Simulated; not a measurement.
Runs of the program on NaCl. It takes space group Fm-3m (No. 225, cubic). The conventional cell has a = 5.588 Å, b = 5.588 Å, c = 5.588 Å, α = 90.00°, β = 90.00°, γ = 90.00°. Around Cl (site symmetry m-3m) lie 6 Na at 2.79 Å. Around Na (site symmetry m-3m) lie 6 Cl at 2.79 Å. The cell is a database's computed one.

| task | level | potentials or basis | cell | k mesh | cutoff (eV) | smearing | share of exact exchange | screening of exact exchange | basis error allowed | mesh quality | gap on the mesh (eV) | pressure (GPa) | relaxed volume (Å³/atom) |
| --- | --- | --- | --- | --- | --- | --- | --- | --- | --- | --- | --- | --- | --- |
| single point | PBE | all-electron LAPW, scalar-relativistic | as given | 5 × 5 × 5 | 141 | fermi-dirac 0.04 eV | - | - | 0.004 eV/atom | not flagged | 5.22 | (c) | - |
| relaxation of cell and atoms | PBE+D4 | all-electron LAPW, scalar-relativistic | relaxed | 8 × 8 × 8 | - | fermi-dirac 0.05 eV | - | - | 0.001 eV/atom | not flagged | 5.12 | 0.0 | 22.38 |
| single point | HSE(alpha, omega) | all-electron PAW datasets made for the crystal | as given | 4 × 4 × 4 | 200 | fermi-dirac 0.05 eV | 0.25 | 0.1 1/A | - | coarse | 6.95 | - | - |
| relaxation of cell and atoms | revPBE+D3(BJ) | all-electron LAPW, scalar-relativistic | relaxed | 8 × 8 × 8 | - | fermi-dirac 0.05 eV | - | - | 0.001 eV/atom | not flagged | 5.49 | 0.0 | 21.81 |
| Born charges and dielectric tensor | LDA | all-electron PAW datasets made for the crystal | as given | 8 × 8 × 8 | 200 | fixed | - | - | - | not flagged | 4.80 | - | - |
| Born charges and dielectric tensor | PBEsol | all-electron PAW datasets made for the crystal | as given | 8 × 8 × 8 | 200 | fixed | - | - | - | not flagged | 5.04 | - | - |
| relaxation of cell and atoms | PBEsol | all-electron LAPW, scalar-relativistic | relaxed | 8 × 8 × 8 | - | fermi-dirac 0.05 eV | - | - | 0.001 eV/atom | not flagged | 5.01 | 0.0 | (b) |
| relaxation of cell and atoms | RPBE+D3(BJ) | all-electron LAPW, scalar-relativistic | relaxed | 8 × 8 × 8 | - | fermi-dirac 0.05 eV | - | - | 0.001 eV/atom | not flagged | 6.46 | 0.0 | (a) |
| single point | HSE(alpha, omega) | all-electron PAW datasets made for the crystal | as given | 4 × 4 × 4 | 200 | fermi-dirac 0.05 eV | 0.25 | 0.6 1/A | - | coarse | 5.82 | - | - |
| band structure | BLYP | all-electron LAPW, scalar-relativistic | as given | 8 × 8 × 8 | 169 | fermi-dirac 0.05 eV | - | - | 0.001 eV/atom | not flagged | 5.25 | 2.5 | - |
| phonons | PBE | all-electron LAPW, scalar-relativistic | as given | 6 × 6 × 6 | 181 | fermi-dirac 0.05 eV | - | - | 0.001 eV/atom | not flagged | 5.22 | - | - |
| relaxation of cell and atoms | revPBE | all-electron LAPW, scalar-relativistic | relaxed | 8 × 8 × 8 | - | fermi-dirac 0.05 eV | - | - | 0.001 eV/atom | not flagged | 5.04 | 0.0 | 24.73 |

Alike in all rows: no spin polarisation.

Question: Fill in the values left out.

Answer: (a) 17.84; (b) 21.98; (c) 1.6.

Caveats: some runs use coarse meshes; the program warned that the printed levels may be off, so bands, gaps and densities of states are rough (some runs); an odd mesh through Γ misses points on the zone boundary, where band edges often lie (some runs); the volume moved by over 15 % (some runs).

Not every run made on this cell is shown here.

Time and hardware: 12 timed runs behind this took 1 to 17 s of wall time each (median 10 s), on one thread of Arm Neoverse V1 or Arm Neoverse V2. Among them: PBE single point (2 atoms), 1 s; BLYP band structure (2 atoms), 5.9 s; PBEsol cell relaxation (2 atoms), 6.3 s; PBE phonon run, 9.8 s; revPBE cell relaxation (2 atoms), 10 s; HSE(alpha single point (2 runs, 2 atoms), 15 s each. Launch command: `dft run input.yaml --threads 1 --pin off --max-ram 3072MiB --backend cpu --events-out ev --progress --plain --runs-dir out`. The times give a sense of scale, and aren't a controlled comparison. The hosts were shared with other jobs. The program was a development build.
